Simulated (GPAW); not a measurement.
# ZrNbN2 (R-3m) in GPAW: single point with LDA

Aim: the single point of ZrNbN2 with LDA.

Program: GPAW 26.7.0. These are calculated values, not measurements. Logs are shortened: lines on timing, memory, paths and dates and some standing lists are left out, and cuts for length are marked. The log counts tension as positive stress, the text compression.

### Step 1. Starting point

It takes space group R-3m (No. 166, trigonal). The conventional cell has a = 3.223 Å, b = 3.223 Å, c = 15.518 Å, α = 90.00°, β = 90.00°, γ = 120.00°. Around Nb (site symmetry -3m) lie 6 N at 2.26 Å. Around Zr (site symmetry -3m) lie 6 N at 2.27 Å. N (site symmetry 3m) has 3 Nb at 2.26 Å and 3 Zr at 2.27 Å as nearest neighbours.

The cell comes from a database or a generator and needn't be the stable form of this composition.

### Step 2. Single point, LDA

File run.py:

```python
from ase import Atoms
from ase.dft.bandgap import bandgap
from ase.io import write
from ase.units import GPa
from gpaw import GPAW, PW

atoms = Atoms(['Nb', 'Zr', 'N', 'N'],
              cell=[[1.6116010558, 0.9304583034, 5.1727025522],
                    [-1.6116010558, 0.9304583034, 5.1727025522],
                    [0.0, -1.8609166068, 5.1727025522]],
              scaled_positions=[[0.0, 0.0, 0.0],
                                [0.5, 0.5, 0.5],
                                [0.250783, 0.250783, 0.250783],
                                [0.749217, 0.749217, 0.749217]],
              pbc=True)

calc = GPAW(mode=PW(600),
            xc='LDA',
            kpts={'size': (8, 8, 8), 'gamma': True},
            occupations={'name': 'fermi-dirac', 'width': 0.05},
            nbands=33,
            maxiter=120,
            txt='gpaw.txt')
atoms.calc = calc
energy = atoms.get_potential_energy()
forces = atoms.get_forces()
stress = atoms.get_stress()
calc.write('gs.gpw')
write('result.traj', atoms)
print(f'Energy: {energy:.6f} eV')
print('Forces (eV/A):')
print(forces.round(4))
print('Stress (GPa):', (stress / GPa).round(3))
print('Fermi level:', round(calc.get_fermi_level(), 4), 'eV')
print(f'Gap: {bandgap(calc)[0]:.4f} eV, direct: {bandgap(calc, direct=True)[0]:.4f} eV')
```

Potentials or basis: the program's PAW data sets (release 1.2.1) made for this functional, pw.

Command:

```console
$ OMP_NUM_THREADS=1 python run.py
```

gpaw.txt:

```text
__  _  _
 | _ |_)|_||  |
 |__||  | ||/\| - 26.7.0

Input parameters:
  mode=PW(ecut=600.0),
  kpts=MonkhorstPack(size=(8, 8, 8), gamma=True),
  maxiter=120,
  nbands=33,
  occupations=Occupations(name='fermi-dirac', width=0.05),
  xc=XC(name='LDA')

Diagonalizing LCAO Hamiltonian
Converting LCAO to pw mode

       N

       Zr

       N

       Nb

Atoms  # Å, Bohr magnetons
|   | symbol |         x |         y |         z |    initial magnetic moments |
|---|--------|-----------|-----------|-----------|-----------------------------|
| 0 |     Nb |  0.000000 |  0.000000 |  0.000000 | ( 0.0000,  0.0000,  0.0000) |
| 1 |     Zr |  0.000000 |  0.000000 |  7.759054 | ( 0.0000,  0.0000,  0.0000) |
| 2 |      N |  0.000000 | -0.000000 |  3.891678 | ( 0.0000,  0.0000,  0.0000) |
| 3 |      N | -0.000000 |  0.000000 | 11.626430 | ( 0.0000,  0.0000,  0.0000) |

Unit cell  # Å
| periodic |         x |         y |        z |  lengths |    angles |
|----------|-----------|-----------|----------|----------|-----------|
|      yes |  1.611601 |  0.930458 | 5.172703 | 5.497260 | 34.095004 |
|      yes | -1.611601 |  0.930458 | 5.172703 | 5.497260 | 34.095004 |
|      yes |  0.000000 | -1.860917 | 5.172703 | 5.497260 | 34.095004 |

Number of symmetries: 12
Symmetry operations  # r_c * U_cc + t_c -> r_c
|    | kind |            matrix            |
|----|------|------------------------------|
|  0 |  E   |  1, 0, 0,  0, 1, 0,  0, 0, 1 |
|  1 |  σ   |  1, 0, 0,  0, 0, 1,  0, 1, 0 |
|  2 |  σ   |  0, 1, 0,  1, 0, 0,  0, 0, 1 |
|  3 |  C3  |  0, 1, 0,  0, 0, 1,  1, 0, 0 |
|  4 |  C3  |  0, 0, 1,  1, 0, 0,  0, 1, 0 |
|  5 |  σ   |  0, 0, 1,  0, 1, 0,  1, 0, 0 |
|  6 |  C2  |  0, 0,-1,  0,-1, 0, -1, 0, 0 |
|  7 |  S6  |  0, 0,-1, -1, 0, 0,  0,-1, 0 |
|  8 |  S6  |  0,-1, 0,  0, 0,-1, -1, 0, 0 |
|  9 |  C2  |  0,-1, 0, -1, 0, 0,  0, 0,-1 |
| 10 |  C2  | -1, 0, 0,  0, 0,-1,  0,-1, 0 |
| 11 |  i   | -1, 0, 0,  0,-1, 0,  0, 0,-1 |

BZ-sampling:
  Number of BZ points: 512
  Number of IBZ points: 65

  Monkhorst-Pack size: [8, 8, 8]
  Monkhorst-Pack shift: [0.0625, 0.0625, 0.0625]

K-points  # in reciprocal-cell coordinates
|     |                                coordinates |     weight |
|-----|--------------------------------------------|------------|
|   0 | (  0.00000000,   0.00000000,   0.00000000) | 0.00195312 |
|   1 | (  0.12500000,   0.00000000,  -0.12500000) | 0.01171875 |
|   2 | (  0.12500000,   0.00000000,   0.00000000) | 0.01171875 |
|   3 | (  0.12500000,   0.12500000,  -0.12500000) | 0.01171875 |
|   4 | (  0.12500000,   0.12500000,   0.00000000) | 0.01171875 |
|   5 | (  0.12500000,   0.12500000,   0.12500000) | 0.00390625 |
|   6 | (  0.25000000,  -0.12500000,  -0.12500000) | 0.01171875 |
|   7 | (  0.25000000,   0.00000000,  -0.25000000) | 0.01171875 |
|   8 | (  0.25000000,   0.00000000,  -0.12500000) | 0.02343750 |
|   9 | (  0.25000000,   0.00000000,   0.00000000) | 0.01171875 |
| ... |                                            |            |
|  64 | (  0.50000000,   0.50000000,   0.50000000) | 0.00195312 |

Plane wave coefficients: 1574
Cutoff: 600.0 eV

Spin-components: 1 (collinear spins)
Bands:           33
Projectors:      22
Spin-degeneracy: 2
Datatype:        complex128

Parallelization:
  kpt:    1
  domain: 1
  band:   1

Density:
  Valence electrons: 35.0
  Components: 1
  Grid points: [32 32 32]
  Charge: 0.0  # |e|

Potential:
  Grid points: [32 32 32]

species:
  Nb:
    name:    Niobium
    Z:       41.0
    valence: 13
    core:    28
    charge:  0.0  # [|e|]
    compensation charges:
      type: gauss
      rc: 0.40  # [Å]
      lmax: 2
    cutoffs:
      filter: 2.35  # [Å]
      core: 1.51  # [Å]
    projectors
    | kind |    occ | energy [eV] | rcut [Å] |
    |------|--------|-------------|----------|
    |   4s |  2.000 |     -58.430 |    1.323 |
    |   5s |  1.000 |      -4.193 |    1.323 |
    |   4p |  6.000 |     -34.616 |    1.323 |
    |   5p |  0.000 |      -1.221 |    1.323 |
    |   4d |  4.000 |      -3.208 |    1.244 |
    |    d |        |      24.003 |    1.244 |

    Using partial waves for Nb as LCAO basis

  Zr:
    name:    Zirconium
    Z:       40.0
    valence: 12
    core:    28
    charge:  0.0  # [|e|]
    compensation charges:
      type: gauss
      rc: 0.40  # [Å]
      lmax: 2
    cutoffs:
      filter: 2.39  # [Å]
      core: 1.59  # [Å]
    projectors
    | kind |    occ | energy [eV] | rcut [Å] |
    |------|--------|-------------|----------|
    |   4s |  2.000 |     -54.491 |    1.323 |
    |   5s |  2.000 |      -4.587 |    1.323 |
    |   4p |  6.000 |     -32.510 |    1.334 |
    |   5p |  0.000 |      -1.548 |    1.334 |
    |   4d |  2.000 |      -3.736 |    1.244 |
    |    d |        |      23.475 |    1.244 |

    Using partial waves for Zr as LCAO basis

  N:
    name:    Nitrogen
    Z:       7.0
    valence: 5
    core:    2
    charge:  0.0  # [|e|]
    compensation charges:
      type: gauss
      rc: 0.18  # [Å]
      lmax: 2
    cutoffs:
      filter: 1.11  # [Å]
      core: 0.96  # [Å]
    projectors
    | kind |    occ | energy [eV] | rcut [Å] |
    |------|--------|-------------|----------|
    |   2s |  2.000 |     -18.420 |    0.603 |
    |   2p |  3.000 |      -7.237 |    0.529 |
    |    s |        |       8.791 |    0.603 |
    |    p |        |      19.974 |    0.529 |
    |    d |        |       0.000 |    0.577 |

    Using partial waves for N as LCAO basis

Reference energy: -204523.841641  # eV

eigensolver:
  PPCG
  Converge bands: occupied
  niter=2

density mixing:
  MSR1-Mixer
  Pratt-step length: 0.05
  Maximum mixing coefficient: 0.75
  Old densities: 10
  SVD Regularization: 0.005
  Good broyden scale: 1.0
  Trust region scale: 1.0
  Backstep threshold: 4.0
  History deletion threshold: 6.0
  Fourier metric: weight=20.0, sigma=0.015

occupation numbers:
  Fermi-Dirac:
    width: 0.0500  # eV

poisson solver:
  ecut: 4800.0  # eV

xc functional:
  name: None

convergence criteria:
- Maximum [total energy] change in last 3 cyles: 0.0005 eV / valence electron
- Maximum integral of absolute [dens]ity change: 0.0001 electrons / valence electron
- Maximum integral of absolute [eigenst]ate change: 4e-08 eV^2 / valence electron
maximum number of iterations: 120

SCF iterations
|iter     | |      energy | eigst |  dens |
|---------|-|-------------|-------|-------|
|iter:   1| |  -50.219794 | +0.28 |       |
|iter:   2| |  -48.094501 | -1.54 | -0.86 |
|iter:   3| |  -44.238364 | -0.88 | -0.93 |
|iter:   4| |  -44.201180 | -2.51 | -1.57 |
|iter:   5| |  -44.208015 | -2.91 | -1.75 |
|iter:   6| |  -44.178048 | -3.03 | -1.88 |
|iter:   7| |  -44.177816 | -4.52 | -2.76 |
|iter:   8| |  -44.177803c| -6.15 | -3.40 |
|iter:   9| |  -44.177805c| -7.46c| -4.01c|

Converged in 9 steps
Energy contributions relative to reference atoms: (reference = -204523.841641)

Energy contributions:
  Kinetic:           7.601691
  Coulomb:         -16.196040
  Zero:              0.082383
  External:          0.000000
  Xc:              -35.659264
  Entropy:          -0.013151
  Spinorbit:         0.000000
  ----------------------------
  Free energy:     -44.184380
  Extrapolated:    -44.177805

dipole moment: (0.000000, 0.000000, -56.910741)  # |e|*Ang

Fermi level: 13.053
Eigenvalues  # (at kpt = [0.000, 0.000, 0.000])
| band index |      eig [eV] | occ [0-2] |
|------------|---------------|-----------|
|          0 |       -42.993 |     2.000 |
|        ... |               |           |
|         11 |         6.773 |     2.000 |
|         12 |         6.773 |     2.000 |
|         13 |        10.143 |     2.000 |
|         14 |        10.143 |     2.000 |
|         15 |        10.225 |     2.000 |
|         16 |        11.725 |     2.000 |
[... 8 lines left out ...]
|         25 |        17.586 |     0.000 |
|         26 |        20.170 |     0.000 |
|        ... |               |           |
|         32 |        36.889 |     0.000 |

No gap
No difference between direct/indirect transitions

Forces  # eV/Ang
|        x |        y |        z |
|----------|----------|----------|
|  0.00000 |  0.00000 | -0.00000 |  # Nb   0
| -0.00000 | -0.00000 | -0.00000 |  # Zr   1
| -0.00000 | -0.00000 |  0.12636 |  # N    2
| -0.00000 |  0.00000 | -0.12636 |  # N    3

Stress tensor  # eV/Ang^3
|        x |        y |        z |
|----------|----------|----------|
| 0.171395 | 0.000000 | 0.000000 |
| 0.000000 | 0.171395 | 0.000000 |
| 0.000000 | 0.000000 | 0.150249 |

# Writing to gs.gpw (mode='')
```

Run time: 93 s. Hardware: 1 thread of Arm Neoverse V2, shared host; peak memory 0.29 GiB.

What came out:

- Free energy: -44.1844 eV
- Pressure: -26.3 GPa
- Largest force: 0.126 eV/Å
- Band gap on the k mesh: none (metal or under the smearing width)

Forces in eV/Å, atoms in the order of the input:
```
Nb   0.000  0.000  0.000
Zr   0.000  0.000  0.000
N    0.000  0.000  0.126
N    0.000  0.000 -0.126
```

Stress tensor (GPa, compression positive):
```
-27.46   0.00   0.00
  0.00 -27.46   0.00
  0.00   0.00 -24.07
```

Levels at points of the mesh, in eV from the Fermi level:
| k point | band 15 | band 16 | band 17 | band 18 | band 19 | band 20 |
| --- | --- | --- | --- | --- | --- | --- |
| (0.00, 0.00, 0.00) | -2.91 | -2.83 | -1.33 | -1.33 | -1.06 | 0.62 |
| (0.50, 0.00, 0.00) | -5.17 | -5.02 | -1.38 | -0.66 | 1.81 | 1.97 |
| (0.50, 0.50, 0.00) | -4.10 | -3.54 | -3.45 | 1.62 | 1.83 | 2.33 |
| (0.50, 0.50, 0.50) | -4.93 | -4.93 | -0.34 | -0.34 | -0.31 | 0.46 |

Caveat: the cutoff is short for stress and forces, so pressures can be off by a GPa or more; so large a pressure means that the cell lies far from this level's equilibrium, or that cutoff or potentials fall short; the program warned that so skewed a cell can give wrong results.
